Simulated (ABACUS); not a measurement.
# SiC (Moissanite 3C) (F-43m) in ABACUS: a series of runs, part 2 of 2

ABACUS 3.10.1. The steps go on from the part before.

## (3) Equation of state, TM, 9.73 Å³/atom (volume scaled by 0.94)

File run_abacus.py:

```python
"""ABACUS run from a structure file: ASE reads it, the script writes STRU, KPT and INPUT."""
import re
import subprocess
import spglib
from ase import Atoms
from ase.io import read
from ase.units import Bohr

atoms = read("SiC.cif")
cell, frac, numbers = spglib.standardize_cell((atoms.cell[:], atoms.get_scaled_positions(), atoms.numbers), to_primitive=True, symprec=1e-4)
atoms = Atoms(numbers=numbers, cell=cell, scaled_positions=frac, pbc=True)  # the primitive cell
atoms = atoms[(-atoms.numbers).argsort(kind="stable")]  # ABACUS lists atoms element by element
pseudo = {'Si': 'Si_ONCV_PBE-1.2.upf', 'C': 'C_ONCV_PBE-1.2.upf'}
orbital = {}
magmoms = None
kmesh = [6, 6, 6]
params = {
    'suffix': 'SiC',
    'calculation': 'scf',
    'basis_type': 'pw',
    'pseudo_dir': './',
    'symmetry': 1,
    'dft_functional': 'MGGA_X_TM+MGGA_C_TM',
    'ecutwfc': 95,
    'pseudo_rcut': 10,
    'nspin': 1,
    'nbands': 8,
    'ks_solver': 'dav',
    'smearing_method': 'fd',
    'smearing_sigma': 0.00367493,
    'scf_thr': 1e-08,
    'scf_nmax': 100,
    'mixing_type': 'broyden',
    'mixing_beta': 0.7,
    'cal_force': 1,
    'cal_stress': 1,
    'mixing_tau': 1,
    'kpar': 4,
}

symbols = atoms.get_chemical_symbols()
elements = list(dict.fromkeys(symbols))
lines = ["ATOMIC_SPECIES"] + [f"{e} {atoms.get_masses()[symbols.index(e)]:.4f} {pseudo[e]}" for e in elements]
if orbital:
    lines += ["", "NUMERICAL_ORBITAL"] + [orbital[e] for e in elements]
lines += ["", "LATTICE_CONSTANT", f"{1 / Bohr:.10f}", "", "LATTICE_VECTORS"]
lines += [" ".join(f"{x:.10f}" for x in v) for v in atoms.cell]
lines += ["", "ATOMIC_POSITIONS", "Direct"]
for e in elements:
    lines += ["", e, "0.0", str(symbols.count(e))]
    for i, p in enumerate(atoms.get_scaled_positions(wrap=False)):
        if symbols[i] == e:
            mag = "" if magmoms is None else " mag " + " ".join(str(x) for x in (magmoms[i] if isinstance(magmoms[i], list) else [magmoms[i]]))
            lines.append(" ".join(f"{x:.10f}" for x in p) + " 1 1 1" + mag)
open("STRU", "w").write("\n".join(lines) + "\n")
open("KPT", "w").write("K_POINTS\n0\nGamma\n%d %d %d 0 0 0\n" % tuple(kmesh))
open("INPUT", "w").write("INPUT_PARAMETERS\n" + "".join(f"{k:<20s}{v}\n" for k, v in params.items()))

done = subprocess.run(['mpirun', '-np', '4', 'abacus'])
if done.returncode:
    raise SystemExit(done.returncode)
log = open("OUT.SiC/running_scf.log").read()
print("final energy (eV):", re.findall(r"FINAL_ETOT_IS (\S+)", log))
```

File SiC.cif:

```cif
data_SiC
_cell_length_a 4.26903626
_cell_length_b 4.26903626
_cell_length_c 4.26903626
_cell_angle_alpha 90.00000000
_cell_angle_beta 90.00000000
_cell_angle_gamma 90.00000000
_space_group_name_H-M_alt 'F-43m'
_space_group_name_Hall 'F -4 2 3'
_space_group_IT_number 216
loop_
_space_group_symop_operation_xyz
'x,y,z'
'y,-x,-z'
'-x,-y,z'
'-y,x,-z'
'x,-y,-z'
'y,x,z'
'-x,y,-z'
'-y,-x,z'
'z,x,y'
'-z,y,-x'
'z,-x,-y'
'-z,-y,x'
'-z,x,-y'
'z,y,x'
'-z,-x,y'
'z,-y,-x'
'y,z,x'
'-x,-z,y'
'-y,z,-x'
'x,-z,-y'
'-y,-z,x'
'x,z,y'
'y,-z,-x'
'-x,z,-y'
'x,y+1/2,z+1/2'
'y,-x+1/2,-z+1/2'
'-x,-y+1/2,z+1/2'
'-y,x+1/2,-z+1/2'
'x,-y+1/2,-z+1/2'
'y,x+1/2,z+1/2'
'-x,y+1/2,-z+1/2'
'-y,-x+1/2,z+1/2'
'z,x+1/2,y+1/2'
'-z,y+1/2,-x+1/2'
'z,-x+1/2,-y+1/2'
'-z,-y+1/2,x+1/2'
'-z,x+1/2,-y+1/2'
'z,y+1/2,x+1/2'
'-z,-x+1/2,y+1/2'
'z,-y+1/2,-x+1/2'
'y,z+1/2,x+1/2'
'-x,-z+1/2,y+1/2'
'-y,z+1/2,-x+1/2'
'x,-z+1/2,-y+1/2'
'-y,-z+1/2,x+1/2'
'x,z+1/2,y+1/2'
'y,-z+1/2,-x+1/2'
'-x,z+1/2,-y+1/2'
'x+1/2,y,z+1/2'
'y+1/2,-x,-z+1/2'
'-x+1/2,-y,z+1/2'
'-y+1/2,x,-z+1/2'
'x+1/2,-y,-z+1/2'
'y+1/2,x,z+1/2'
'-x+1/2,y,-z+1/2'
'-y+1/2,-x,z+1/2'
'z+1/2,x,y+1/2'
'-z+1/2,y,-x+1/2'
'z+1/2,-x,-y+1/2'
'-z+1/2,-y,x+1/2'
'-z+1/2,x,-y+1/2'
'z+1/2,y,x+1/2'
'-z+1/2,-x,y+1/2'
'z+1/2,-y,-x+1/2'
'y+1/2,z,x+1/2'
'-x+1/2,-z,y+1/2'
'-y+1/2,z,-x+1/2'
'x+1/2,-z,-y+1/2'
'-y+1/2,-z,x+1/2'
'x+1/2,z,y+1/2'
'y+1/2,-z,-x+1/2'
'-x+1/2,z,-y+1/2'
'x+1/2,y+1/2,z'
'y+1/2,-x+1/2,-z'
'-x+1/2,-y+1/2,z'
'-y+1/2,x+1/2,-z'
'x+1/2,-y+1/2,-z'
'y+1/2,x+1/2,z'
'-x+1/2,y+1/2,-z'
'-y+1/2,-x+1/2,z'
'z+1/2,x+1/2,y'
'-z+1/2,y+1/2,-x'
'z+1/2,-x+1/2,-y'
'-z+1/2,-y+1/2,x'
'-z+1/2,x+1/2,-y'
'z+1/2,y+1/2,x'
'-z+1/2,-x+1/2,y'
'z+1/2,-y+1/2,-x'
'y+1/2,z+1/2,x'
'-x+1/2,-z+1/2,y'
'-y+1/2,z+1/2,-x'
'x+1/2,-z+1/2,-y'
'-y+1/2,-z+1/2,x'
'x+1/2,z+1/2,y'
'y+1/2,-z+1/2,-x'
'-x+1/2,z+1/2,-y'
loop_
_atom_site_label
_atom_site_type_symbol
_atom_site_symmetry_multiplicity
_atom_site_Wyckoff_symbol
_atom_site_fract_x
_atom_site_fract_y
_atom_site_fract_z
_atom_site_occupancy
Si1 Si 4 a 0.0000000000 0.0000000000 0.0000000000 1
C1 C 4 c 0.2500000000 0.2500000000 0.2500000000 1
```

Potentials or basis: SG15 ONCV 1.2 PBE, plane waves.

On the command line:

```bash
> OMP_NUM_THREADS=1 python run_abacus.py > log
```

running log:

```text
ABACUS v3.10.1

               Atomic-orbital Based Ab-initio Computation at UStc

 ------------------------------------------------------------------------------------

 READING GENERAL INFORMATION
                           global_out_dir = OUT.SiC/
                           global_in_card = INPUT
                               pseudo_dir = ./
[... 8 lines left out ...]

 READING ATOM TYPE 1
                               atom label = Si
                      L=0, number of zeta = 1
                      L=1, number of zeta = 1
                      L=2, number of zeta = 1
             number of atom for this type = 1

 READING ATOM TYPE 2
[... 326 lines left out ...]
       4        10.2156     0.00925925
       5        17.4353    1.75408e-59
       6        18.2453    1.61587e-66
       7        18.2453    1.61587e-66
       8        18.2453    1.61587e-66
[... 21 lines left out ...]
 4/4 kpoint (Cartesian) = 0.11712 0.11712 0.11712 (2036 pws)
       1       -1.91991      0.0370370
       2        1.42027      0.0370370
       3        9.17885      0.0370370
       4        9.17885      0.0370370
       5        16.4557    2.26429e-50
       6        17.8980    6.71724e-63
       7        17.8980    6.71724e-63
       8        20.5688    4.25151e-86

------------------------------------------------------------------------------------------
 TOTAL-FORCE (eV/Angstrom)
------------------------------------------------------------------------------------------
                       Si1         0.0000000000         0.0000000000         0.0000000000
                        C1         0.0000000000         0.0000000000         0.0000000000
------------------------------------------------------------------------------------------

----------------------------------------------------------------
 TOTAL-STRESS (KBAR)
----------------------------------------------------------------
       162.4179279136        -0.0000000000         0.0000000000
        -0.0000000000       162.4179279136         0.0000000000
        -0.0000000000         0.0000000000       162.4179279136
----------------------------------------------------------------
 TOTAL-PRESSURE: 162.417928 KBAR

 --------------------------------------------
 !FINAL_ETOT_IS -262.2037266400210456 eV
 --------------------------------------------
```

STRU:

```text
ATOMIC_SPECIES
Si 28.0850 Si_ONCV_PBE-1.2.upf
C 12.0110 C_ONCV_PBE-1.2.upf

LATTICE_CONSTANT
1.8897261258

LATTICE_VECTORS
0.0000000000 2.1345181300 2.1345181300
2.1345181300 0.0000000000 2.1345181300
2.1345181300 2.1345181300 0.0000000000

ATOMIC_POSITIONS
Direct

Si
0.0
1
0.0000000000 0.0000000000 -0.0000000000 1 1 1

C
0.0
1
0.2500000000 0.2500000000 0.2500000000 1 1 1
```

What came out:

```yaml
Free_energy: -262.2037 eV
Pressure: 16.2 GPa
Band_gap_on_the_k_mesh: 1.38 eV, indirect (least direct gap 4.63 eV)
```

Caveat: the k mesh is coarse (spacing up to 0.42 Å⁻¹), so the values aren't converged; the potentials were made for another functional, which shifts forces and pressure.

## (4) Equation of state, TM, 10.14 Å³/atom (volume scaled by 0.98)

run_abacus.py is that of step 3.

SiC.cif, as its differences from that of step 3:

```diff
@@ -1,5 +1,5 @@
 data_SiC
-_cell_length_a 4.26903626
-_cell_length_b 4.26903626
-_cell_length_c 4.26903626
+_cell_length_a 4.32875080
+_cell_length_b 4.32875080
+_cell_length_c 4.32875080
 _cell_angle_alpha 90.00000000
```

On the command line:

```bash
> OMP_NUM_THREADS=1 python run_abacus.py > log
```

The run converged. Its results:

```
Free energy            : -262.2586 eV
Pressure               : 5.3 GPa
Band gap on the k mesh : 1.41 eV, indirect (least direct gap 4.59 eV)
```

Caveat: the potentials were made for another functional, which shifts forces and pressure.

## (5) Equation of state, TM, 10.55 Å³/atom (volume scaled by 1.02)

run_abacus.py is that of step 4.

SiC.cif, as its differences from that of step 4:

```diff
@@ -1,5 +1,5 @@
 data_SiC
-_cell_length_a 4.32875080
-_cell_length_b 4.32875080
-_cell_length_c 4.32875080
+_cell_length_a 4.38686177
+_cell_length_b 4.38686177
+_cell_length_c 4.38686177
 _cell_angle_alpha 90.00000000
```

On the command line:

```bash
> OMP_NUM_THREADS=1 python run_abacus.py > log
```

It converged, with:

```yaml
Free_energy: -262.2626 eV
Pressure: -3.7 GPa
Band_gap_on_the_k_mesh: 1.44 eV, indirect (least direct gap 4.54 eV)
```

Caveat: the potentials were made for another functional, which shifts forces and pressure.

## (6) Equation of state, TM, 10.97 Å³/atom (volume scaled by 1.06)

run_abacus.py is that of step 5.

SiC.cif, as its differences from that of step 5:

```diff
@@ -1,5 +1,5 @@
 data_SiC
-_cell_length_a 4.38686177
-_cell_length_b 4.38686177
-_cell_length_c 4.38686177
+_cell_length_a 4.44347268
+_cell_length_b 4.44347268
+_cell_length_c 4.44347268
 _cell_angle_alpha 90.00000000
```

Potentials or basis: SG15 ONCV 1.2 PBE, plane waves.

On the command line:

```bash
> OMP_NUM_THREADS=1 python run_abacus.py > log
```

The run converged. Its results:

* Free energy: -262.2239 eV
* Pressure: -11.1 GPa
* Band gap on the k mesh: 1.46 eV, indirect (least direct gap 4.49 eV)

Caveat: the potentials were made for another functional, which shifts forces and pressure.

## (7) Equation of state, TM

Potentials or basis: SG15 ONCV 1.2 PBE, plane waves.

No new run: the results of the series are fitted here.

What came out:

```yaml
Equilibrium_volume: 10.38 Å³/atom
Bulk_modulus: 223 GPa
Pressure_derivative_of_the_bulk_modulus: "3.3 (rough: it moves with the points fitted)"
```

Energy against volume, from the lowest point:
```
volume (Å³/atom)  energy (meV/atom)
           9.725              29.46
          10.139               2.02
          10.553               0.00
          10.967              19.35
```

Caveat: the k mesh is coarse (spacing up to 0.42 Å⁻¹), so the values aren't converged; the potentials were made for another functional, which shifts forces and pressure.

## (8) Against experiment

Step 2. Measured gap of SiC: 2.4 eV (indirect; quoted in “Insight into the structural, elastic and electronic properties of a new orthorhombic 6O-SiC polytype”, 2020, pmc:7200658). This calculation gives 1.42 eV (-0.98 eV). The value is that of TM, without temperature or zero-point motion.
